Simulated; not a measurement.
In3GaN4: opening a crack plane

In3GaN4, P3m1, a = 3.455 Å, c = 11.249 Å. The structure is a Materials Project entry; whether it is the stable form wasn't checked. The program: r2SCAN, PAW, 500 eV, Γ-centred 11×11×3 mesh on 8 atoms, Gaussian smearing 0.03 eV; no spin polarisation. One cut on (001) per cell of 8 atoms is opened rigidly by x, between planes of N and In that stand 2.18 Å apart; y is the energy per area (10.338 Å², 1 eV/Å² = 16.02 J/m²).

```
x (Å) y (J/m²)
 0.00     0.000
 0.25     0.364
 0.50     1.062
 0.75         ?
 1.00     2.467
 1.50     3.486
 2.00     4.119
 3.00     4.632
 4.50     4.778
 6.00     4.816
```

Question: Fit the universal binding curve y = W[1 − (1 + x/l) e^(−x/l)] to the other rows, give the peak stress, and predict the missing value.

Answer: Least squares gives W = 4.80 J/m² and l = 0.579 Å. The stress dy/dx peaks at x = l with W/(e l) = 30.5 GPa, for rigid faces. At x = 0.75: x/l = 1.295, y = 1.783 J/m². The run gave 1.799 J/m², so the fit is 0.016 J/m² too low, within the rms miss on the fitted rows (0.018 J/m²).

Cost: 12 runs of about 6 core-minutes in all, on Intel Xeon 6975P-C (Granite Rapids) (shared hosts).